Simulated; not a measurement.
Nb$_{2}$N: how the energy converges with the cutoff

Nb$_{2}$N, P-31m, a = 5.335 Å, c = 5.012 Å. The structure is a Materials Project entry; whether it is the stable form wasn't checked. The program: PBE, PAW, cutoff varied, Γ-centred 12×12×8 mesh on 9 atoms, Gaussian smearing 0.10 eV; no spin polarisation. Single points at one geometry, the cutoff alone changed; ΔE is the energy at zero smearing over the run at 850 eV (runs within 0.3 meV/atom of it are left out). The runs up to 380 eV lie under the cutoff recommended for these PAW datasets.

```
cutoff (eV)  ΔE (meV/atom)
        150       11121.32
        200        2437.59
        250         582.87
        300         120.84
        350          22.03
        380              ?
        420           2.10
        460           0.59
```

Problem. Assume ΔE falls exponentially with the cutoff, fit y = ln ΔE against x, the cutoff in eV, to the other rows, and predict the missing value.

Solution. y = 9.317, 7.799, 6.368, 4.794, 3.092, 0.742, -0.528. Means x = 304.3, y = 4.5120; Σ(Δx)² = 77371, ΣΔxΔy = -2472; the slope is their ratio. y = 14.23 − 0.03195 x, a factor of ten per 72 eV. At 380 eV this gives ΔE = 8.08 meV/atom. The run gave 8.08, a ratio of 1.00. Between neighbouring rows the decay runs from a factor of ten per 68 eV to one per 80 eV, so one exponential is only a rough guide.

Cost: 12 of the runs behind this (PBE single point; inputs of 9 atoms) took 15 s to 2.2 min of wall time each (median 47 s), on 2 threads of Intel Xeon at 2.5 GHz (Skylake/Cascade Lake). Launch command: `dft run input.yaml --threads 2 --pin off --max-ram 5120MiB --backend cpu --events-out ev --progress --plain --runs-dir out`. The hosts were shared with other jobs. The program was a development build.
